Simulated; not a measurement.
Crystal: HRh.

```xyz
2
Lattice="0.0000 2.0125 2.0125 2.0125 0.0000 2.0125 2.0125 2.0125 0.0000" Properties=species:S:1:pos:R:3 pbc="T T T"
Rh    0.0000    0.0000    0.0000
H     2.0125    2.0125    2.0125
```

The cell comes from a database or a generator and needn't be the stable form of this composition.

| Property | Result |
| --- | --- |
| Program | unnamed code |
| Task | single point |
| Functional | PBE |
| Potentials or basis | built-in PAW |
| Cutoff | 420 eV (not typed: the program's choice for these potentials) |
| k mesh | 11 × 11 × 11 |
| Occupations | fermi-dirac, width 0.05 eV |
| Spin | no spin polarisation |

On this cell: pressure 2.5 GPa; largest force zero by symmetry; band gap on the k mesh none (metal or under the smearing width).

The same run follows on a disturbed copy (atoms moved at random, drawn with an rms of 0.05 Å):

```xyz
2
Lattice="0.0000 2.0125 2.0125 2.0125 0.0000 2.0125 2.0125 2.0125 0.0000" Properties=species:S:1:pos:R:3 pbc="T T T"
Rh   -0.0769   -0.0207   -0.0289
H     2.0463    1.9910    2.0233
```

What changes?

The energy (extrapolated to zero smearing) moves by +1.0 meV/atom; pressure 3.0 GPa; largest force 0.044 eV/Å; band gap on the k mesh none (metal or under the smearing width).

Forces in eV/Å, atoms in the order of the input:
```
Rh   0.043  0.000  0.010
H   -0.043  0.000 -0.010
```

Stress tensor (GPa, compression positive):
```
 3.45  0.00 -0.04
 0.00  2.71  0.00
-0.04  0.00  2.80
```

Run times: of two timed runs behind this (PBE single point; inputs of 2 atoms), the shorter took 0.54 s of wall time and the longer 5.8 s, on 2 threads of Arm Neoverse V1. Launch command: `dft run input.yaml --threads 2 --pin off --max-ram 5120MiB --backend cpu --events-out ev --progress --plain --runs-dir out`. The hosts were shared with other jobs. The program was a development build.
